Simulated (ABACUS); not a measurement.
**HfRu under changes of volume**

One of the cells (16.896 Å³/atom); the others are scaled copies at fixed shape and fractional positions:

```
Hf Ru
1.0
     3.23300    0.00000    0.00000
     0.00000    3.23300    0.00000
     0.00000    0.00000    3.23300
Hf Ru
1 1
Direct
  0.00000 0.00000 0.00000
  0.50000 0.50000 0.50000
```

```yaml
Program: ABACUS 3.10.1
Functional: PBE
Potentials_or_basis: PseudoDojo NC SR 0.4.1 PBE standard
Cutoff: 1361 eV
Density_cutoff: 5442 eV
Basis: TZDP LCAO (the cutoffs set its grid)
k_mesh: 8 × 8 × 8
Occupations: fermi-dirac, width 0.05 eV
Spin: no spin polarisation
```

| volume (Å³/atom) | energy over the lowest point (meV/atom) | pressure (GPa) |
| --- | --- | --- |
| 15.882 | 67.33 | 17.8 |
| 16.220 | 35.10 | 12.5 |
| 16.558 | 13.61 | 7.6 |
| 16.896 | ? | ? |
| 17.234 | 0.00 | -0.9 |
| 17.572 | 5.62 | -4.5 |
| 17.910 | 18.67 | -7.8 |

Problem. What does the run at 16.896 Å³/atom give?

Solution. Energy over the lowest point 2.31 meV/atom; pressure 3.1 GPa.

Worked out: A Birch-Murnaghan fit of order 3 (a polynomial in V^(-2/3)) to the other rows has its minimum at 17.16 Å³/atom with B0 = V·E''(V) = 199 GPa and B' = 4.2. It gives 2.34 meV/atom at 16.896 Å³/atom, against the run's 2.31, and -dE/dV = 3.2 GPa, against 3.1.

Energies are extrapolated to zero smearing.

Caveats: the atomic orbitals were generated for these runs and aren't a published set; the basis of atomic orbitals isn't converged, which shifts pressures, moduli and gaps.

Timing: 7 timed runs behind this (PBE equation of state; inputs of 2 atoms) took 9.9 to 12 s of wall time each (median 11 s), on 4 MPI ranks of Intel Xeon Platinum 8581C (Emerald Rapids). Launch command: `OMP_NUM_THREADS=1 mpirun -np 4 abacus > log`. The hosts were shared, so the times are rough.
